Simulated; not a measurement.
# ZnS: the cost of one run

Computed with an electronic-structure code (DFT PBEsol, scalar-relativistic, plane waves, PAW, unless a step's input says otherwise).

5 further runs of the same task are left out: 1 that didn't finish, 4 set aside as unsound or not needed.

### Step 1. The system as given

Symmetry: P6_3mc, No. 186, hexagonal system. Conventional cell: a = 3.781 Å, b = 3.781 Å, c = 6.209 Å, α = 90.00°, β = 90.00°, γ = 120.00°. Zn (site symmetry 3m) is surrounded by 4 S at 2.32 Å. S (site symmetry 3m) is surrounded by 4 Zn at 2.32 Å.

Coordinates:

```
Zn S
1.0
     3.78145    0.00000    0.00000
    -1.89072    3.27483    0.00000
     0.00000    0.00000    6.20871
Zn S
2 2
Cartesian
  0.0000 2.1832 0.0338
  1.8907 1.0916 3.1381
  0.0000 2.1832 2.3566
  1.8907 1.0916 5.4609
```

This cell was relaxed beforehand with the same method: volume 19.22 Å³/atom, gap on the mesh 2.16 eV.

### Step 2. Plan of the line

The energy is mapped over two normal modes frozen in (zone-centre modes of the cell shown).

First coordinate, amplitude of mode 4 (69 cm⁻¹), largest displacement: 5 values from −0.197 Å. Second coordinate, amplitude of mode 5 (69 cm⁻¹), largest displacement: 5 values from −0.197 Å.

Nothing else is relaxed (the cell and all other modes fixed). Energies count from the relaxed high-symmetry cell. Points are written as (first, second).

The modes come from a phonon run on the reference cell, made beforehand.

The patterns, per unit of each coordinate (Å):

| atom | x1 | y1 | z1 | x2 | y2 | z2 |
| --- | --- | --- | --- | --- | --- | --- |
| Zn1 | 1.000 | 0.000 | 0.000 | 0.000 | 1.000 | 0.000 |
| Zn2 | -1.000 | 0.000 | 0.000 | 0.000 | -1.000 | 0.000 |
| S3 | -0.836 | 0.000 | 0.000 | 0.000 | -0.836 | 0.000 |
| S4 | 0.836 | 0.000 | 0.000 | 0.000 | 0.836 | 0.000 |

### Step 3. Grid point (−0.099 Å, −0.197 Å)

input.yaml

```yaml
crystal:
  lattice:
    - [3.7814465092, 0.0, 0.0]
    - [-1.8907232546, 3.27482874, 0.0]
    - [0.0, 0.0, 6.2087146531]
  atoms:
    - { symbol: Zn, position: [0.2772071915, 0.6065108492, 0.0054424479] }
    - { symbol: Zn, position: [0.7227928085, 0.3934891508, 0.5054424479] }
    - { symbol: S, position: [0.3802730265, 0.7169764782, 0.3795575521] }
    - { symbol: S, position: [0.6197269735, 0.2830235218, 0.8795575521] }
basis:
  ecutwfc: 520.0
kpoints:
  mp_grid: { grid: [9, 9, 6] }
hamiltonian:
  xc: pbesol
  pseudopotentials: { kind: paw }
scf:
  occupations: { method: gaussian, width: 0.05 }
output:
  forces: true
  stress: true
  eigenvalues: true
  write_density: true
  write_potential: true
  elf: true
  volumetric_format: npy
```

Launch:

```
$ dft run input.yaml --threads 1 --pin off --max-ram 2048MiB --backend cpu --events-out ev --progress --plain --runs-dir out
```

**Question.** How long does this run take on 1 thread of Arm Neoverse N1, shared host, and how much memory does it need?

About 84 s, with a peak of 0.54 GiB.
